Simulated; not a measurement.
**TiOs: one input, then a changed one**

The cell is COD entry 1537945, as deposited and not checked against the literature; nothing was relaxed. The listed cell was then made from it by scaling, straining or moving an atom.

First run: DFT, PBE, all-electron LAPW, scalar-relativistic.

Command: `dft run input.yaml --threads 1 --pin off --max-ram 2048MiB --backend cpu --events-out ev --progress --plain --runs-dir out` The run took 39 s on 1 thread of Intel(R) Xeon(R) Platinum 8488C (Sapphire Rapids), on a shared host, peak memory 0.53 GiB.

```yaml
crystal:
  lattice:
    - [3.0593282362, 0.0, 0.0]
    - [0.0, 3.0593282362, 0.0]
    - [0.0, 0.0, 3.0593282362]
  atoms:
    - { symbol: Ti, position: [0.5, 0.5, 0.5] }
    - { symbol: Os, position: [0.0, 0.0, 0.0] }
kpoints:
  mp_grid: { grid: [13, 13, 13] }
scf:
  occupations: { method: fermi_dirac, width: 0.03 }
hamiltonian:
  xc: pbe
  pseudopotentials: { kind: all_electron, lapw: { basis_error: 0.0005 } }
output:
  forces: true
  stress: true
  eigenvalues: true
```

Result: converged; pressure 9.03 GPa; no gap on the k mesh; 10 SCF iterations.

No spin–orbit coupling, which matters for the heavy atoms here.

A second input differs as follows:

```diff
@@ -10,5 +10,6 @@
   mp_grid: { grid: [13, 13, 13] }
 scf:
-  occupations: { method: fermi_dirac, width: 0.03 }
+  occupations: { method: fixed }
+  max_iter: 60
 hamiltonian:
   xc: pbe
```

Task: What is wrong with it, and what does the program do?

Result: The fault is fixed occupations whatever the gap. The run converged; energy at zero smearing +23.1 meV/atom from the first run; pressure 10.43 GPa; no gap on the k mesh; 10 SCF iterations. Such numbers aren't properties of the crystal. The log ends:
```
  P = ⅓ Tr σ = 10.4343 GPa (104.343 kbar)
--- Band table (eV; the first three rows and the last of 84) ---
  k-point 0: bands = ["-242.6687", "-242.6687", "-242.5995", "-242.5995", "-242.5995", "-61.5978", "-32.6114", "-22.2121", "-22.2121", "-22.2121", "-22.1747", "-22.1747", "-22.1747", "-22.1264", "-20.9801", "-20.9801", "-20.9801", "-8.7571", "-8.7571", "-8.7571", "15.7503", "18.9362", "18.9362", "22.9808", "22.9808", "22.9808", "26.2430", "26.2430", "28.0986", "28.0986", "28.0986", "33.4343"]
  k-point 1: bands = ["-242.6687", "-242.6687", "-242.5995", "-242.5995", "-242.5995", "-61.5974", "-32.6104", "-22.2122", "-22.2120", "-22.2120", "-22.1747", "-22.1747", "-22.1747", "-22.1264", "-20.9886", "-20.9790", "-20.9790", "-8.7730", "-8.7573", "-8.7573", "15.8828", "18.9990", "19.0382", "22.9561", "22.9561", "23.0297", "26.1060", "26.2910", "27.8039", "27.8039", "28.0173", "32.9701"]
  k-point 2: bands = ["-242.6687", "-242.6687", "-242.5995", "-242.5995", "-242.5995", "-61.5964", "-32.6076", "-22.2127", "-22.2119", "-22.2119", "-22.1748", "-22.1745", "-22.1745", "-22.1265", "-21.0121", "-20.9758", "-20.9758", "-8.8169", "-8.7579", "-8.7579", "16.2664", "19.1840", "19.3287", "22.8917", "22.8917", "23.1733", "25.7203", "26.4233", "27.1369", "27.1369", "27.7850", "31.8479"]
  k-point 83: bands = ["-242.6687", "-242.6687", "-242.5995", "-242.5995", "-242.5995", "-61.5797", "-32.5432", "-22.2146", "-22.2146", "-22.2146", "-22.1733", "-22.1733", "-22.1732", "-22.1268", "-21.1067", "-21.1061", "-21.1061", "-8.9716", "-8.9716", "-8.9694", "20.5377", "20.6178", "20.6178", "22.6647", "22.7131", "22.7131", "25.7804", "25.7804", "27.3891", "27.3891", "31.3889", "33.9069"]
```
